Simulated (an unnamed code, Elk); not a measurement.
## GaSb by two all-electron programs

```
CELL_PARAMETERS angstrom
0.00000 3.05900 3.05900
3.05900 0.00000 3.05900
3.05900 3.05900 0.00000
ATOMIC_POSITIONS crystal
Ga 0.00000 0.00000 0.00000
Sb 0.75000 0.75000 0.75000
```

Atom numbers follow the list: Ga1, Sb2.

Conventional cell: a = 6.118 Å, b = 6.118 Å, c = 6.118 Å, α = 90.00°, β = 90.00°, γ = 90.00°. Around Ga (atom 1) lie 4 Sb at 2.65 Å. Sb (atom 2) is surrounded by 4 Ga at 2.65 Å.

The cell is COD entry 9008847, as deposited and not checked against the literature; nothing was relaxed. It differs from other determinations.

No spin–orbit coupling, which matters for the heavy atoms here.

Levels of theory: DFT, PBE, all-electron LAPW, scalar-relativistic (unnamed code); DFT, PBE, all-electron APW+lo, Dirac cores, scalar-relativistic bands (Elk 11.2.3 with local patches).

For LAPW: a Γ-centred 12×12×12 k mesh, Fermi–Dirac smearing of 0.08 eV, basis error target 1 meV/atom, no spin polarisation. Elk uses a Γ-centred 8×8×8 k mesh, Fermi–Dirac smearing of 0.0272 eV, R·Kmax = 8 on the mean sphere radius, lmax = 10.

Levels are in eV from the valence-band top of each run, named by the unnamed code's filling and matched by band index.

Problem. Give the gap or its absence and band levels at some symmetry points as each program finds them.

Solution. Gap: 0.04 eV, direct at Γ (so small a gap may close at points that the mesh and path miss).
```csv
quantity,unnamed code,Elk,difference
band gap (eV),0.039,0.031,-0.008
"third level below zero at W (-0.500, -0.250, 0.250)",-6.663,-6.671,-0.008
"highest filled level at W (-0.500, -0.250, 0.250)",-3.119,-3.121,-0.002
"lowest empty level at W (-0.500, -0.250, 0.250)",3.691,3.689,-0.002
"third empty level at W (-0.500, -0.250, 0.250)",4.424,4.420,-0.004
"third level below zero at U (-0.375, -0.375, 0.250)",-6.616,-6.623,-0.007
"highest filled level at U (-0.375, -0.375, 0.250)",-2.186,-2.188,-0.002
"lowest empty level at U (-0.375, -0.375, 0.250)",1.417,1.418,+0.001
"third empty level at U (-0.375, -0.375, 0.250)",6.624,6.627,+0.003
"third level below zero at X (-0.500, -0.500, 0.000)",-6.796,-6.803,-0.007
"highest filled level at X (-0.500, -0.500, 0.000)",-2.568,-2.570,-0.002
"lowest empty level at X (-0.500, -0.500, 0.000)",0.917,0.919,+0.002
```

Problem. How closely do the listed levels (all under 8 eV) agree, and where least?

Solution. On average within 4 meV; the largest difference is 8 meV, for the third level below zero at W (-0.500, -0.250, 0.250). Mesh, smearing or basis can differ between the runs, so the differences give a measure of numerical error and don't rank the programs.

Wall time with 2 atoms in the input: unnamed code, 41 s on one thread of Arm Neoverse V2. Time covers all that its run computed. The hosts were shared, so times are rough. The unnamed code was a development build.
